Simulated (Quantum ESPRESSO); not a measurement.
# SiO2 (Ima2) in Quantum ESPRESSO: further runs

Runs on SiO2. Level: PBEsol. Tasks: band structure, single point, equation of state.

All numbers are computed with Quantum ESPRESSO 7.5; they aren't measurements. Logs are shortened: lines on timing, memory, paths and dates and some standing lists are left out, and cuts for length are marked.

## 1. The structure

The structure is orthorhombic, space group Ima2 (No. 46). The conventional cell has a = 10.217 Å, b = 7.958 Å, c = 4.957 Å, α = 90.00°, β = 90.00°, γ = 90.00°. Si (site symmetry 1) has 4 O at 1.61 to 1.62 Å as nearest neighbours. Around O (site symmetry 2) lie 2 Si at 1.61 Å. O (site symmetry m) has 2 Si at 1.62 Å as nearest neighbours. O (site symmetry 1) is surrounded by 2 Si at 1.62 Å.

## 2. Band structure, PBEsol

pw.in

```
&CONTROL
  calculation = 'scf'
  prefix = 'pwscf'
  outdir = './tmp'
  pseudo_dir = './pseudo'
  tprnfor = .true.
  tstress = .true.
  disk_io = 'low'
/
&SYSTEM
  ibrav = 0
  celldm(1) = 8
  nat = 12
  ntyp = 2
  ecutwfc = 45
  ecutrho = 360
  nbnd = 43
  occupations = 'smearing'
  smearing = 'fd'
  degauss = 0.00367493
/
&ELECTRONS
  conv_thr = 2.4d-09
  electron_maxstep = 120
  mixing_beta = 0.5
/
ATOMIC_SPECIES
Si    28.0850 si_pbesol_v1.uspp.F.UPF
O     15.9990 o_pbesol_v1.2.uspp.F.UPF
CELL_PARAMETERS alat
 -1.2067082384563   0.9398907204475   0.5854017210442
  1.2067082384563  -0.9398907204475   0.5854017210442
  1.2067082384563   0.9398907204475  -0.5854017210442
ATOMIC_POSITIONS crystal
Si     0.1434000000    0.8981700000    0.0415700000
Si     0.8566000000    0.1018300000    0.9584300000
Si     0.1434000000    0.6018300000    0.7452300000
Si     0.8566000000    0.3981700000    0.2547700000
O      0.9056900000    0.9056900000    0.0000000000
O      0.9056900000    0.4056900000    0.5000000000
O      0.0339000000    0.7084300000    0.8254700000
O      0.8829600000    0.2084300000    0.1745300000
O      0.1246400000    0.7359000000    0.2300800000
O      0.5058200000    0.8945600000    0.7699200000
O      0.1246400000    0.3945600000    0.8887400000
O      0.5058200000    0.2359000000    0.1112600000
K_POINTS automatic
6 6 6 0 0 0
```

bands.in

```
&CONTROL
  calculation = 'bands'
  prefix = 'pwscf'
  outdir = './tmp'
  pseudo_dir = './pseudo'
  disk_io = 'low'
  verbosity = 'high'
/
&SYSTEM
  ibrav = 0
  celldm(1) = 8
  nat = 12
  ntyp = 2
  ecutwfc = 45
  ecutrho = 360
  nbnd = 43
  occupations = 'smearing'
  smearing = 'fd'
  degauss = 0.00367493
/
&ELECTRONS
  conv_thr = 1d-08
  electron_maxstep = 120
  mixing_beta = 0.5
  diago_full_acc = .true.
  startingwfc = 'random'
/
ATOMIC_SPECIES
Si    28.0850 si_pbesol_v1.uspp.F.UPF
O     15.9990 o_pbesol_v1.2.uspp.F.UPF
CELL_PARAMETERS alat
 -1.2067082384563   0.9398907204475   0.5854017210442
  1.2067082384563  -0.9398907204475   0.5854017210442
  1.2067082384563   0.9398907204475  -0.5854017210442
ATOMIC_POSITIONS crystal
Si     0.1434000000    0.8981700000    0.0415700000
Si     0.8566000000    0.1018300000    0.9584300000
Si     0.1434000000    0.6018300000    0.7452300000
Si     0.8566000000    0.3981700000    0.2547700000
O      0.9056900000    0.9056900000    0.0000000000
O      0.9056900000    0.4056900000    0.5000000000
O      0.0339000000    0.7084300000    0.8254700000
O      0.8829600000    0.2084300000    0.1745300000
O      0.1246400000    0.7359000000    0.2300800000
O      0.5058200000    0.8945600000    0.7699200000
O      0.1246400000    0.3945600000    0.8887400000
O      0.5058200000    0.2359000000    0.1112600000
K_POINTS crystal
60
 0.0000000000  0.0000000000  0.0000000000 1
-0.0441194344 -0.0441194344  0.0441194344 1
-0.0882388689 -0.0882388689  0.0882388689 1
-0.1323583033 -0.1323583033  0.1323583033 1
-0.1764777378 -0.1764777378  0.1764777378 1
-0.2205971722 -0.2205971722  0.2205971722 1
-0.2647166067 -0.2647166067  0.2647166067 1
-0.3088360411 -0.3088360411  0.3088360411 1
-0.4071693623 -0.2105027200  0.2105027200 1
-0.4535846811 -0.1052513600  0.1052513600 1
-0.5000000000  0.0000000000  0.0000000000 1
-0.3750000000 -0.1250000000 -0.1250000000 1
-0.2500000000 -0.2500000000 -0.2500000000 1
-0.1875000000 -0.3125000000 -0.1875000000 1
-0.1250000000 -0.3750000000 -0.1250000000 1
-0.0625000000 -0.4375000000 -0.0625000000 1
 0.0000000000 -0.5000000000  0.0000000000 1
 0.1029453470 -0.5637213196 -0.1029453470 1
 0.2058906941 -0.6274426392 -0.2058906941 1
 0.3088360411 -0.6911639589 -0.3088360411 1
 0.3470688329 -0.6529311671 -0.3470688329 1
 0.3853016247 -0.6146983753 -0.3853016247 1
 0.4235344165 -0.5764655835 -0.4235344165 1
 0.4617672082 -0.5382327918 -0.4617672082 1
 0.5000000000 -0.5000000000 -0.5000000000 1
 0.4285714286 -0.4285714286 -0.4285714286 1
 0.3571428571 -0.3571428571 -0.3571428571 1
 0.2857142857 -0.2857142857 -0.2857142857 1
 0.2142857143 -0.2142857143 -0.2142857143 1
 0.1428571429 -0.1428571429 -0.1428571429 1
 0.0714285714 -0.0714285714 -0.0714285714 1
 0.0000000000  0.0000000000  0.0000000000 1
-0.0573809541  0.0573809541 -0.0573809541 1
-0.1147619082  0.1147619082 -0.1147619082 1
-0.1721428624  0.1721428624 -0.1721428624 1
-0.2295238165  0.2295238165 -0.2295238165 1
-0.2869047706  0.2869047706 -0.2869047706 1
-0.3442857247  0.3442857247 -0.3442857247 1
-0.4016666788  0.4016666788 -0.4016666788 1
-0.3012500091  0.3012500091 -0.4262500091 1
-0.2008333394  0.2008333394 -0.4508333394 1
-0.1004166697  0.1004166697 -0.4754166697 1
 0.0000000000  0.0000000000 -0.5000000000 1
-0.0312500000 -0.0312500000 -0.4687500000 1
-0.0625000000 -0.0625000000 -0.4375000000 1
-0.0937500000 -0.0937500000 -0.4062500000 1
-0.1250000000 -0.1250000000 -0.3750000000 1
-0.1562500000 -0.1562500000 -0.3437500000 1
-0.1875000000 -0.1875000000 -0.3125000000 1
-0.2187500000 -0.2187500000 -0.2812500000 1
-0.2500000000 -0.2500000000 -0.2500000000 1
-0.5928306377  0.2105027200 -0.2105027200 1
-0.5609699779  0.2423633798 -0.2423633798 1
-0.5291093181  0.2742240396 -0.2742240396 1
-0.4972486583  0.3060846994 -0.3060846994 1
-0.4653879985  0.3379453592 -0.3379453592 1
-0.4335273387  0.3698060190 -0.3698060190 1
-0.4016666788  0.4016666788 -0.4016666788 1
 0.4016666788 -0.4016666788 -0.5983333212 1
 0.5000000000 -0.5000000000 -0.5000000000 1
```

Potentials or basis: GBRV 1.5 PBEsol.

Command:

```bash
OMP_NUM_THREADS=1 mpirun -n 2 pw.x -nk 2 -in pw.in > pw.out
OMP_NUM_THREADS=1 mpirun -n 2 pw.x -nk 2 -in bands.in > bands.out
```

pw.out:

```text
This program is part of the open-source Quantum ESPRESSO suite
     for quantum simulation of materials; please cite
[... 13 lines left out ...]
     --------------------
     sticks:   dense  smooth     PW     G-vecs:    dense   smooth      PW
     Sum        3293    1625    523               156943    55353    9959

     Using Slab Decomposition

     bravais-lattice index     =            0
     lattice parameter (alat)  =       8.0000  a.u.
     unit-cell volume          =    1359.7641 (a.u.)^3
     number of atoms/cell      =           12
     number of atomic types    =            2
     number of electrons       =        64.00
     number of Kohn-Sham states=           43
     kinetic-energy cutoff     =      45.0000  Ry
     charge density cutoff     =     360.0000  Ry
     scf convergence threshold =      2.4E-09
     mixing beta               =       0.5000
     number of iterations used =            8  plain     mixing
     Exchange-correlation= SLA  PW   PSX  PSC
                           (   1   4  10   8   0   0   0)

     celldm(1)=   8.000000  celldm(2)=   0.000000  celldm(3)=   0.000000
     celldm(4)=   0.000000  celldm(5)=   0.000000  celldm(6)=   0.000000

     crystal axes: (cart. coord. in units of alat)
               a(1) = (  -1.206708   0.939891   0.585402 )
               a(2) = (   1.206708  -0.939891   0.585402 )
               a(3) = (   1.206708   0.939891  -0.585402 )

     reciprocal axes: (cart. coord. in units 2 pi/alat)
               b(1) = ( -0.000000  0.531977  0.854114 )
               b(2) = (  0.414350  0.000000  0.854114 )
               b(3) = (  0.414350  0.531977  0.000000 )

     PseudoPot. # 1 for Si read from file:
     si_pbesol_v1.uspp.F.UPF
     Pseudo is Ultrasoft + core correction, Zval =  4.0
     Generated by new atomic code, or converted to UPF format
     Using radial grid of  899 points,  6 beta functions with:
                l(1) =   0
                l(2) =   0
                l(3) =   1
                l(4) =   1
                l(5) =   2
                l(6) =   2
     Q(r) pseudized with  8 coefficients,  rinner =    0.900   0.900   0.900
                                                       0.900   0.900

     PseudoPot. # 2 for O  read from file:
     o_pbesol_v1.2.uspp.F.UPF
     Pseudo is Ultrasoft + core correction, Zval =  6.0
     Generated by new atomic code, or converted to UPF format
     Using radial grid of  737 points,  5 beta functions with:
                l(1) =   0
                l(2) =   0
                l(3) =   1
                l(4) =   1
                l(5) =   2
     Q(r) pseudized with  8 coefficients,  rinner =    0.900   0.900   0.900
                                                       0.900   0.900

     atomic species   valence    mass     pseudopotential
     Si                4.00    28.08500     Si( 1.00)
     O                 6.00    15.99900     O ( 1.00)

      4 Sym. Ops. (no inversion) found ( 2 have fractional translation)

   Cartesian axes

     site n.     atom                  positions (alat units)
         1        Si     tau(   1) = (   0.9609500  -0.6703301   0.5854017  )
         2        Si     tau(   2) = (   0.2457582   1.6102208   0.0000000  )
[... 15 lines left out ...]
        k(    3) = (   0.1381168   0.1773256   0.0000000), wk =   0.0370370
        k(    4) = (  -0.2071752  -0.2659884   0.0000000), wk =   0.0185185
        k(    5) = (   0.0690584   0.0000000   0.1423524), wk =   0.0370370
        k(    6) = (   0.1381168   0.0886628   0.1423524), wk =   0.0740741
[... 38 lines left out ...]
        k(   45) = (  -0.2762336  -0.0000000  -0.0000000), wk =   0.0185185
        k(   46) = (  -0.4143504  -0.5319767  -0.8541143), wk =   0.0092593

     Dense  grid:   156943 G-vectors     FFT dimensions: (  80,  80,  80)

     Smooth grid:    55353 G-vectors     FFT dimensions: (  60,  60,  60)

     Check: negative core charge=   -0.000001

     Initial potential from superposition of free atoms

[... 32 lines left out ...]
    10.3370  10.5797  10.8720

          k = 0.0000-0.0887 0.1424 (  6902 PWs)   bands (ev):

   -19.3729 -18.4728 -18.0384 -17.9506 -17.3793 -17.3165 -17.3148 -17.2673
    -8.2021  -8.1294  -7.4670  -5.7926  -5.6115  -5.3551  -5.3364  -4.8283
    -3.6601  -3.0828  -2.8400  -2.5065  -2.1712  -2.0408  -1.9196  -1.8791
    -1.6235  -1.4867  -1.4288  -1.1477  -1.0149  -0.7678  -0.7098  -0.3495
     5.9992   8.7643   8.8828   9.0707   9.3105   9.3621   9.5743   9.8887
    10.1769  10.6645  10.8951
[... 39 lines left out ...]
   -19.1585 -18.4788 -18.3206 -17.9328 -17.3777 -17.3282 -17.3086 -17.2832
    -8.4273  -7.7387  -7.2127  -6.0336  -5.3904  -5.3484  -5.2103  -4.8307
    -3.6233  -3.2954  -2.9183  -2.7188  -2.4736  -2.0289  -1.9727  -1.8048
    -1.5954  -1.5789  -1.3968  -1.1051  -1.0435  -0.8934  -0.6525  -0.2094
     6.9464   8.6059   8.7730   8.8865   9.1558   9.4929   9.6085   9.6761
    10.0293  10.4526  10.8614

          k = 0.0691-0.0887 0.2847 (  6936 PWs)   bands (ev):

   -19.1894 -18.4304 -18.2264 -18.0444 -17.3734 -17.3393 -17.3047 -17.2848
    -8.1950  -7.9357  -7.3153  -5.9952  -5.4155  -5.3255  -5.2083  -4.8130
    -3.6188  -3.2840  -2.9745  -2.6041  -2.4557  -2.0077  -1.9781  -1.8327
    -1.6846  -1.5468  -1.3637  -1.1429  -1.0204  -0.9404  -0.5809  -0.2587
     6.7718   8.7199   8.8842   8.9592   9.1681   9.3658   9.6670   9.8468
    10.1581  10.3573  10.7729
[... 192 lines left out ...]
   -19.3231 -18.7018 -18.2464 -17.5505 -17.3392 -17.3347 -17.2815 -17.2657
    -8.9472  -7.7499  -7.1007  -5.8001  -5.6082  -5.5152  -5.1249  -5.0315
    -3.5789  -3.1001  -2.6743  -2.4435  -2.4103  -2.1010  -2.0381  -1.8366
    -1.6901  -1.4658  -1.4057  -1.1652  -1.0664  -0.7667  -0.4027  -0.3225
     6.2657   8.0761   8.9942   9.0528   9.1408   9.3651   9.7664   9.9386
    10.3417  10.3803  10.7605

          k =-0.1381 0.0000 0.0000 (  6879 PWs)   bands (ev):

   -19.3984 -18.5490 -18.2123 -17.6552 -17.3629 -17.3321 -17.2872 -17.2609
    -8.7324  -7.7302  -7.4442  -5.7427  -5.6410  -5.4727  -5.2386  -4.9206
    -3.6274  -3.0385  -2.7212  -2.4337  -2.2276  -2.1500  -1.9225  -1.8441
    -1.6972  -1.4203  -1.3889  -1.2136  -1.0600  -0.7917  -0.4793  -0.3680
     5.8765   8.6463   8.9680   9.1205   9.3275   9.3298   9.7066   9.8972
    10.0751  10.2677  10.7748
[... 57 lines left out ...]
   -19.0544 -18.9774 -18.4530 -17.3559 -17.3238 -17.2945 -17.2833 -17.2666
    -9.3487  -7.4235  -6.4683  -6.2762  -5.7772  -5.4161  -5.2354  -4.8222
    -3.5036  -3.2818  -2.6857  -2.5712  -2.2961  -2.2597  -2.1203  -1.8781
    -1.6081  -1.5538  -1.3681  -1.1820  -1.1345  -0.7223  -0.2473  -0.2286
     7.4893   7.5519   8.2143   8.4463   9.0382   9.3102  10.1034  10.4237
    10.4920  10.5912  10.7100

     the Fermi energy is     3.6805 ev

!    total energy              =    -297.39385800 Ry
     estimated scf accuracy    <          6.1E-11 Ry
     smearing contrib. (-TS)   =       0.00000000 Ry
     internal energy E=F+TS    =    -297.39385800 Ry

     The total energy is F=E-TS. E is the sum of the following terms:
     one-electron contribution =    -269.85412436 Ry
     hartree contribution      =     162.79810412 Ry
     xc contribution           =     -76.24582679 Ry
     ewald contribution        =    -114.09201096 Ry

     convergence has been achieved in  11 iterations

     Forces acting on atoms (cartesian axes, Ry/au):

     atom    1 type  1   force =     0.00487832   -0.00283448    0.00103971
     atom    2 type  1   force =    -0.00487832    0.00283448    0.00103971
     atom    3 type  1   force =    -0.00487832   -0.00283448    0.00103971
     atom    4 type  1   force =     0.00487832    0.00283448    0.00103971
     atom    5 type  2   force =     0.00000000    0.00000000    0.00760273
     atom    6 type  2   force =     0.00000000    0.00000000    0.00760273
     atom    7 type  2   force =     0.00000000   -0.01006649   -0.00470241
     atom    8 type  2   force =    -0.00000000    0.01006649   -0.00470241
     atom    9 type  2   force =     0.00410522    0.00117737   -0.00248987
     atom   10 type  2   force =    -0.00410522   -0.00117737   -0.00248987
     atom   11 type  2   force =    -0.00410522    0.00117737   -0.00248987
     atom   12 type  2   force =     0.00410522   -0.00117737   -0.00248987

     Total force =     0.024329     Total SCF correction =     0.000011

     Computing stress (Cartesian axis) and pressure

          total   stress  (Ry/bohr**3)                   (kbar)     P=       12.11
   0.00008097  -0.00000000  -0.00000000           11.91       -0.00       -0.00
   0.00000000   0.00011784  -0.00000000            0.00       17.33       -0.00
   0.00000000   0.00000000   0.00004807            0.00        0.00        7.07

=------------------------------------------------------------------------------=
   JOB DONE.
=------------------------------------------------------------------------------=
```

Run time: 10 min. Hardware: 2 MPI ranks of Arm Neoverse V1, shared host; peak memory 0.94 GiB.

Results:

```yaml
Free_energy: -4046.2496 eV
Pressure: 1.2 GPa
Largest_force: 0.286 eV/Å
Band_gap_on_the_k_mesh: 5.75 eV, indirect (least direct gap 6.03 eV)
Band_gap_along_the_path: 5.75 eV, indirect (least direct gap 6.03 eV)
```

Forces on the atoms (eV/Å):
```
Si   0.125 -0.073  0.027
Si  -0.125  0.073  0.027
Si  -0.125 -0.073  0.027
Si   0.125  0.073  0.027
O    0.000  0.000  0.195
O    0.000  0.000  0.195
O    0.000 -0.259 -0.121
O    0.000  0.259 -0.121
O    0.106  0.030 -0.064
O   -0.106 -0.030 -0.064
O   -0.106  0.030 -0.064
O    0.106 -0.030 -0.064
```

Levels at the corners of the path, in eV from the valence-band top:
```tsv
point	band 28	band 29	band 30	band 31	band 32	band 33	band 34	band 35	band 36	band 37
Γ	-1.07	-0.86	-0.70	-0.45	-0.28	5.75	9.16	9.24	9.27	9.35
X	-0.96	-0.94	-0.89	-0.23	-0.06	8.27	8.41	8.50	8.90	8.90
L	-0.96	-0.96	-0.85	-0.30	-0.03	8.17	8.47	8.55	8.81	9.00
T	-0.96	-0.94	-0.78	-0.46	0.00	7.97	8.67	8.83	8.92	9.07
W	-1.14	-0.91	-0.91	-0.17	-0.17	8.37	8.37	8.83	8.83	9.29
R	-1.12	-0.90	-0.90	-0.16	-0.16	8.10	8.10	9.00	9.00	9.44
X1	-0.96	-0.94	-0.89	-0.23	-0.06	8.27	8.41	8.50	8.90	8.90
Z	-1.04	-0.99	-0.58	-0.11	-0.09	7.63	7.69	8.36	8.59	9.18
Γ	-1.07	-0.86	-0.70	-0.45	-0.28	5.75	9.16	9.24	9.27	9.35
Y	-1.03	-0.89	-0.60	-0.19	-0.08	7.57	7.73	7.99	9.01	9.20
S	-0.98	-0.72	-0.71	-0.32	-0.18	6.82	7.43	9.08	9.22	9.41
W	-1.14	-0.91	-0.91	-0.17	-0.17	8.37	8.37	8.83	8.83	9.29
L1	-0.96	-0.96	-0.85	-0.30	-0.03	8.17	8.47	8.55	8.81	9.00
Y	-1.03	-0.89	-0.60	-0.19	-0.08	7.57	7.73	7.99	9.01	9.20
Y1	-1.03	-0.89	-0.60	-0.19	-0.08	7.57	7.73	7.99	9.01	9.20
Z	-1.04	-0.99	-0.58	-0.11	-0.09	7.63	7.69	8.36	8.59	9.18
```

Caveat: some levels on the path didn't converge. PBEsol gaps usually lie below the measured ones, often by a third to a half.

## 3. Single point, PBEsol, 15.78 Å³/atom

Changes to pw.in since step 2:

```diff
@@ -7,3 +7,3 @@
   tstress = .true.
-  disk_io = 'low'
+  disk_io = 'nowf'
 /
@@ -11,3 +11,2 @@
   ibrav = 0
-  celldm(1) = 8
   nat = 12
@@ -29,6 +28,6 @@
 O     15.9990 o_pbesol_v1.2.uspp.F.UPF
-CELL_PARAMETERS alat
- -1.2067082384563   0.9398907204475   0.5854017210442
-  1.2067082384563  -0.9398907204475   0.5854017210442
-  1.2067082384563   0.9398907204475  -0.5854017210442
+CELL_PARAMETERS angstrom
+  -5.0042156364    3.8977241473    2.4276592739
+   5.0042156364   -3.8977241473    2.4276592739
+   5.0042156364    3.8977241473   -2.4276592739
 ATOMIC_POSITIONS crystal
@@ -47,2 +46,2 @@
 K_POINTS automatic
-6 6 6 0 0 0
+5 5 5 0 0 0
```

Potentials or basis: GBRV 1.5 PBEsol.

Command:

```bash
OMP_NUM_THREADS=1 mpirun -n 2 pw.x -nk 2 -in pw.in > pw.out
```

It took 2.6 min on 2 MPI ranks of Arm Neoverse V1, shared host; peak memory 0.82 GiB.

Results (log left out):

```
Free energy            : -4045.7846 eV
Pressure               : 11.5 GPa
Largest force          : 1.129 eV/Å
Band gap on the k mesh : 6.06 eV, indirect (least direct gap 6.35 eV)
```

Caveat: an odd mesh through Γ misses points on the zone boundary, where band edges often lie; forces of over 1 eV/Å show positions far from the minimum, so gaps and moduli don't describe the material at rest.

[end of part 1 of 2]
